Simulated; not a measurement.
Set up this calculation, as the native input.

```yaml
Task: single point
Functional: PBE
Potentials_or_basis: built-in PAW
Cutoff: "420 eV (not typed: the program's choice for these potentials)"
k_mesh: 6 × 6 × 6
Occupations: gaussian, width 0.011 eV
Spin: no spin polarisation
```

ZrPbO3:

```
Pb Zr O
1.0
     4.20893    0.00000    0.00000
     0.00000    4.20893    0.00000
     0.00000    0.00000    4.20893
Pb Zr O
1 1 3
Direct
  0.50000 0.50000 0.50000
  0.00000 0.00000 0.00000
  0.00000 0.50000 0.00000
  0.00000 0.00000 0.50000
  0.50000 0.00000 0.00000
```

The cell is a database's computed one.

One way to write it, as run:

input.yaml

```yaml
crystal:
  lattice:
    - [4.208933, 0.0, 0.0]
    - [0.0, 4.208933, 0.0]
    - [0.0, 0.0, 4.208933]
  atoms:
    - { symbol: Pb, position: [0.5, 0.5, 0.5] }
    - { symbol: Zr, position: [0.0, 0.0, 0.0] }
    - { symbol: O, position: [0.0, 0.5, 0.0] }
    - { symbol: O, position: [0.0, 0.0, 0.5] }
    - { symbol: O, position: [0.5, 0.0, 0.0] }
hamiltonian:
  xc: pbe
  pseudopotentials: { kind: paw }
kpoints:
  mp_grid: { grid: [6, 6, 6] }
scf:
  occupations: { method: gaussian, width: 0.011 }
output:
  forces: true
  stress: true
  eigenvalues: true
```

Potentials or basis: built-in PAW.

The run is started by

```console
$ dft run input.yaml --threads 2 --pin off --max-ram 5632MiB --backend cpu --events-out ev --progress --plain --runs-dir out
```

Results of the run:

```
Pressure               : -2.4 GPa
Band gap on the k mesh : 2.29 eV, indirect (least direct gap 2.43 eV)
```

Caveat: the pressure holds a Pulay correction of +0.5 GPa for the finite cutoff; spin-orbit coupling is left out, which as a rule narrows the gap of such compounds by several tenths of an eV.

It took 1.6 s on 2 threads of Intel(R) Xeon(R) Processor @ 2.70GHz (shared host), peak memory 0.4 GiB.
